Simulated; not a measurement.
Wanted: the native input for a run.

| Item | Value |
| --- | --- |
| Task | band structure |
| Functional | PBEsol |
| Potentials or basis | built-in PAW |
| Cutoff | 420 eV (not typed: the program's choice for these potentials) |
| k mesh | 8 × 8 × 3 |
| Occupations | fermi-dirac, width 0.05 eV |
| Spin | no spin polarisation |
| Hubbard terms | Ti d U = 4 eV |
| Path | [["G", "M", "K", "G", "A", "L", "H", "A"], ["L", "M"], ["K", "H"]] |
| Points for each segment of the path | 10 |
| Hubbard projectors | ortho-atomic (the default) |
| Double counting | fll (the default) |

The system is TiAs.

```
CELL_PARAMETERS angstrom
3.65000 0.00000 0.00000
-1.82500 3.16099 0.00000
0.00000 0.00000 12.30000
ATOMIC_POSITIONS crystal
As 0.66667 0.33333 0.25000
As 0.33333 0.66667 0.75000
As 0.00000 0.00000 0.50000
As 0.00000 0.00000 0.00000
Ti 0.66667 0.33333 0.87500
Ti 0.33333 0.66667 0.37500
Ti 0.66667 0.33333 0.62500
Ti 0.33333 0.66667 0.12500
```

One way to write it, as run:

input.yaml

```yaml
crystal:
  lattice:
    - [3.65, 0.0, 0.0]
    - [-1.825, 3.1609927238, 0.0]
    - [0.0, 0.0, 12.3]
  atoms:
    - { symbol: As, position: [0.6666666667, 0.3333333333, 0.25] }
    - { symbol: As, position: [0.3333333333, 0.6666666667, 0.75] }
    - { symbol: As, position: [0.0, 0.0, 0.5] }
    - { symbol: As, position: [0.0, 0.0, 0.0] }
    - { symbol: Ti, position: [0.6666666667, 0.3333333333, 0.875] }
    - { symbol: Ti, position: [0.3333333333, 0.6666666667, 0.375] }
    - { symbol: Ti, position: [0.6666666667, 0.3333333333, 0.625] }
    - { symbol: Ti, position: [0.3333333333, 0.6666666667, 0.125] }
hamiltonian:
  xc: pbesol
  pseudopotentials: { kind: paw }
  hubbard: { sites: [{ species: Ti, l: d, u_eff: 4.0 }] }
kpoints:
  mp_grid: { grid: [8, 8, 3] }
  band_path:
    path:
      - [[0.0, 0.0, 0.0], [0.5, 0.0, 0.0], [0.3333333333, 0.3333333333, 0.0], [0.0, 0.0, 0.0], [0.0, 0.0, 0.5], [0.5, 0.0, 0.5], [0.3333333333, 0.3333333333, 0.5], [0.0, 0.0, 0.5]]
      - [[0.5, 0.0, 0.5], [0.5, 0.0, 0.0]]
      - [[0.3333333333, 0.3333333333, 0.0], [0.3333333333, 0.3333333333, 0.5]]
    npoints: 10
scf:
  occupations: { method: fermi_dirac, width: 0.05 }
  n_extra_bands: 20
output:
  forces: true
  stress: true
  eigenvalues: true
  fatbands: true
```

Potentials or basis: built-in PAW.

Command:

```sh
$ dft run input.yaml --threads 4 --pin off --max-ram 11264MiB --backend cpu --events-out ev --progress --plain --runs-dir out
```

It gave:

* Pressure: -1.1 GPa
* Largest force: 0.117 eV/Å
* Band gap on the k mesh: none (metal or under the smearing width)

Caveat: U without spin polarisation on a metal has little footing; the PAW data sets come from PBE, with cores solved anew for the run's functional, which leaves a small shift of forces and pressure; the U is typed as a test and isn't derived for this compound.

Wall time 15 s on 4 threads of Arm Neoverse V2 (shared host), peak memory 1.2 GiB.
